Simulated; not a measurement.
Pb: the effect of functional

The system is Pb.

```
CELL_PARAMETERS angstrom
-1.97966 1.97966 1.97966
1.97966 -1.97966 1.97966
1.97966 1.97966 -1.97966
ATOMIC_POSITIONS crystal
Pb 0.00000 0.00000 0.00000
```

This isn't the form of Pb at room conditions, which is fcc.

Alike in all runs:

- Program: an electronic-structure code
- Task: band structure
- Potentials or basis: all-electron LAPW, scalar-relativistic
- Cutoff: 163 eV (chosen from the basis error)
- Basis error allowed: 0.001 eV/atom
- k mesh: 9 × 9 × 9
- Occupations: fermi-dirac, width 0.05 eV
- Spin: no spin polarisation

Task: One run gave: pressure -0.4 GPa. Which functional did it use?
A. LDA
B. PBEsol
C. r2SCAN

Result: C.

| functional | pressure (GPa) |
| --- | --- |
| PBEsol | -2.0 |
| LDA | -3.4 |
| r2SCAN | -0.4 |

Run times: 3 timed runs behind this needed 4.5 to 5.7 s of wall time each, on one thread of Intel Xeon Platinum 8488C (Sapphire Rapids). The hosts were shared, and the program was a development build.
